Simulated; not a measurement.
## TlF₃: do the settings matter for the field gradients?

Cell: an entry of the Crystallography Open Database (COD), ions relaxed with PBE at fixed cell.

Space group Pnma (No. 62); a = 5.8250, b = 7.0240, c = 4.8510 Å.

| site | Wyckoff | site symmetry | x | y | z |
| --- | --- | --- | --- | --- | --- |
| Tl | 4c | .m. | 0.3719 | 0.2500 | 0.0372 |
| F5 | 4c | .m. | 0.5277 | 0.2500 | 0.6224 |
| F9 | 8d | 1 | 0.1673 | 0.0660 | 0.3430 |

One atom of each set is listed.

Reference run. All values are calculated (DFT, PBE, plane waves and PAW, scalar-relativistic, 420 eV cutoff, Γ-centred 4×3×5 k-points, Fermi–Dirac smearing 0.02 eV), not measured.

Problem. The input is changed as follows: `accuracy`: not typed → medium; `scf.occupations.width`: 0.02 → 0.1. What happens to V_zz (10²¹ V/m²) and η?

Solution. 

```json
{"site": "Tl", "V_zz reference": "-14.17", "η reference": "0.08", "V_zz changed": "-14.17", "η changed": "0.08"}
{"site": "F5", "V_zz reference": "14.42", "η reference": "0.62", "V_zz changed": "14.42", "η changed": "0.62"}
{"site": "F9", "V_zz reference": "-11.57", "η reference": "0.11", "V_zz changed": "-11.57", "η changed": "0.11"}
```

All printed values agree. The gap of 1.4 eV is far wider than the smearing, so the levels stay full or empty whatever the smearing's form; with a small gap this would fail.

On the reference run: At this cell the PBE pressure is 7 GPa, so with PBE the cell would grow if it were relaxed. Spin–orbit coupling is left out, which by the program's warning shifts gradients at and beside heavy atoms such as Tl by some per cent, and by up to a factor of two.

Cost: of two timed runs behind this (inputs of 16 atoms), the shorter took 27 s of wall time and the longer 78 s, on one thread of Arm Neoverse V1. Launch command: `dft run input.yaml --threads 1 --pin off --max-ram 3072MiB --backend cpu --events-out ev --progress --plain --runs-dir out`. The hosts were shared, and the program was a development build.
